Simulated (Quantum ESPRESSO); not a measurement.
The system is InRh.

```
CELL_PARAMETERS angstrom
3.19600 0.00000 0.00000
0.00000 3.19600 0.00000
0.00000 0.00000 3.19600
ATOMIC_POSITIONS crystal
In 0.50000 0.50000 0.50000
Rh 0.00000 0.00000 0.00000
```

Base run:

- Program: Quantum ESPRESSO 7.5
- Functional: PBEsol
- Potentials or basis: GBRV 1.5 PBEsol
- Cutoff: 762 eV
- Density cutoff: 6095 eV
- k mesh: 8 × 8 × 8
- Occupations: fermi-dirac, width 0.05 eV
- Spin: no spin polarisation

Its results: band gap on the k mesh none (metal or under the smearing width); pressure -1.8 GPa.

Question: The run is repeated on the same cell with these changes: potentials or basis from GBRV 1.5 PBEsol to PseudoDojo 0.4 FR PBEsol standard; cutoff from 762 eV to 1197 eV; density cutoff from 6095 eV to 4789 eV; spin from no spin polarisation to spin-orbit coupling, no magnetisation; valence electrons from 28 to 30. What comes out?

Answer: Band gap on the k mesh none (metal or under the smearing width); pressure -0.4 GPa.

Caveats: some levels on the path didn't converge (some runs).

Not every run made on this cell is shown here.

Wall times with 2 atoms in the input: PBEsol band structure, 49 s on 2 MPI ranks of Arm Neoverse N1; PBEsol band structure with spin-orbit coupling, 3.9 min on 2 MPI ranks of Arm Neoverse V2. This isn't a like-for-like benchmark. The hosts were shared with other jobs.
